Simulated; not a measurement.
## LaO₂H (P2_1/m) by several functionals

All numbers come from a plane-wave code. The values are computed, non-magnetic, and not measurements.

An 8-atom cell of LaO₂H (P2_1/m) from a materials database, relaxed with r2SCAN. Space group P2_1/m (No. 11), monoclinic; conventional cell a = 4.448 Å, b = 3.943 Å, c = 6.425 Å, β = 107.3°, 13.44 Å³ an atom. Around La lie 7 O at 2.40–2.63 Å; around H lie 1 O at 0.96 Å; around O lie 4 La at 2.40–2.43 Å; around O lie 1 H at 0.96 Å and 3 La at 2.55–2.63 Å.

Gaps on the r2SCAN cell, each the least over its mesh and the special points:
```csv
level,k mesh,gap (eV),kind,edges,least direct gap (eV)
PBE,6×6×4,3.94,indirect,B → Γ,4.15
PBE+SOC,6×6×4,3.94,indirect,B → Γ,4.14
r2SCAN,6×6×4,4.40,indirect,B → Γ,4.61
```
PBE: smearing of 0.02 eV; the others have fixed occupations.
Wave cutoffs: 420 eV, 500 eV (r2SCAN). Run but not listed, since they were read on a mesh alone, on too coarse a mesh, or into states of the vacuum: HSE06, PBE0.

r2SCAN gives an indirect gap of 4.40 eV, from B to Γ; the least direct gap is 4.61 eV at Γ. Spin-orbit coupling changes the PBE gap by -0.003 eV, to 3.94 eV.

For gaps to 0.1 eV, spin-orbit coupling (up to 0.004 eV on PBE's least or direct gap) can be left out. All these functionals give a gap of the same kind, indirect.

Only the levels marked +SOC include spin-orbit coupling.

Cost: 5 timed runs behind this (inputs of 8 atoms) needed 9.7 to 98 s of wall time each (median 56 s), on 4 threads of Arm Neoverse N1. Of these: PBE band structure, 9.7 s; r2SCAN single point, 19 s; PBE relaxation, 56 s; r2SCAN relaxation, 98 s. Each time covers all that its run computed. The hosts were shared, and the program was a development build.
